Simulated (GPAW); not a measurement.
The system is CdSe (Cadmoselite).

```
CELL_PARAMETERS angstrom
4.30000 0.00000 0.00000
-2.15000 3.72391 0.00000
0.00000 0.00000 7.02000
ATOMIC_POSITIONS crystal
Cd 0.66667 0.33333 0.50000
Cd 0.33333 0.66667 0.00000
Se 0.66667 0.33333 0.88500
Se 0.33333 0.66667 0.38500
```

- Program: GPAW 26.7.0
- Task: relaxation of cell and atoms
- Functional: OLYP
- Dispersion: D3(BJ)
- Potentials or basis: PAW data sets generated in the run's folder for this functional
- Cutoff: 600 eV
- Basis: pw
- k mesh: 5 × 5 × 3
- Occupations: fermi-dirac, width 0.05 eV
- Spin: no spin polarisation

At the start: pressure -1.6 GPa; volume 28.10 Å³/atom.

How do energy, volume and symmetry change on relaxing?

Over 7 steps the energy falls by 10.1 meV/atom and the volume is 27.11 Å³/atom (-3.5 %); space group P6_3mc (No. 186, to 0.05 Å).

Step by step:
| step | energy change (eV) | largest force (eV/Å) | pressure (GPa) | volume (Å³) |
| --- | --- | --- | --- | --- |
| 1 | 0.0000 | 0.2715 | -1.62 | 112.41 |
| 2 | -0.0085 | 0.2381 | -1.51 | 112.07 |
| 3 | -0.0354 | 0.1501 | -0.27 | 109.07 |
| 4 | -0.0381 | 0.0301 | -0.55 | 109.63 |
| 5 | -0.0387 | 0.0310 | -0.47 | 109.45 |
| 6 | -0.0404 | 0.0015 | 0.02 | 108.42 |
| 7 | -0.0404 | 0.0050 | 0.01 | 108.43 |

Final structure:
```cif
data_structure
_symmetry_space_group_name_H-M 'P 1'
_symmetry_Int_Tables_number 1
_cell_length_a 4.2590
_cell_length_b 4.2590
_cell_length_c 6.9026
_cell_angle_alpha 90.000
_cell_angle_beta 90.000
_cell_angle_gamma 120.000
_cell_volume 108.43
loop_
_atom_site_label
_atom_site_type_symbol
_atom_site_fract_x
_atom_site_fract_y
_atom_site_fract_z
_atom_site_occupancy
Cd1 Cd 0.66667 0.33333 0.50379 1
Cd2 Cd 0.33333 0.66667 0.00379 1
Se1 Se 0.66667 0.33333 0.88121 1
Se2 Se 0.33333 0.66667 0.38121 1
```

Caveat: the real-space grid changes only in steps as the cell moves.

The OLYP+D3(BJ) cell relaxation behind this (4 atoms in its input) took 2.4 min on one thread of Arm Neoverse V1. The host was shared with other jobs, which can slow a run.
